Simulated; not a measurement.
**Two inputs for Y2MgSe4**

Cell: a computed structure from the Materials Project (it need not be an observed phase), taken as it stands.

Space group I-42d (No. 122); a = 8.6072, c = 8.9390 Å.

```csv
site,Wyckoff,site symmetry,x,y,z
Y,8d,.2.,0.1314,0.2500,0.6250
Mg,4a,-4..,0.0000,0.0000,0.0000
Se,16e,1,0.0661,0.1958,0.3121
```

One atom of each set is listed; the run and its k-mesh use a cell of 14 atoms with edges of 7.55, 7.55, 7.55 Å.

Reference run. Method: Kohn–Sham DFT, PBE, plane waves and PAW (field gradients read without the response of the frozen cores, which leaves them typically 4 to 6 % off), scalar-relativistic, 420 eV cutoff, Γ-centred 5×5×5 k-points, Fermi–Dirac smearing 0.02 eV.

(1) The input is changed as follows: `scf.eigensolver.kind`: not typed → davidson. What happens to V_zz (10²¹ V/m²) and η?

## Answers

(1) 

```json
{"site": "Y", "V_zz reference": "8.11", "η reference": "0.21", "V_zz changed": "8.11", "η changed": "0.21"}
{"site": "Mg", "V_zz reference": "1.94", "η reference": "0.00", "V_zz changed": "1.93", "η changed": "0.00"}
{"site": "Se", "V_zz reference": "-6.88", "η reference": "0.56", "V_zz changed": "-6.88", "η changed": "0.56"}
```

No V_zz moves by more than 0.01. Mixing, solver and start steer the path to self-consistency, not the state that is reached here. SCF iterations: 7 and 6.

On the reference run: Without spin–orbit coupling (the program notes it for Y) the gradients can shift by some per cent, and by up to a factor of two, as the program warns.

Of two timed runs behind this (inputs of 14 atoms), the shorter needed 71 s of wall time and the longer 91 s, on one thread of Intel Xeon Platinum 8488C (Sapphire Rapids). Launch command: `dft run input.yaml --threads 1 --pin off --max-ram 3072MiB --backend cpu --events-out ev --progress --plain --runs-dir out`. The hosts were shared with other jobs. The program was a development build.
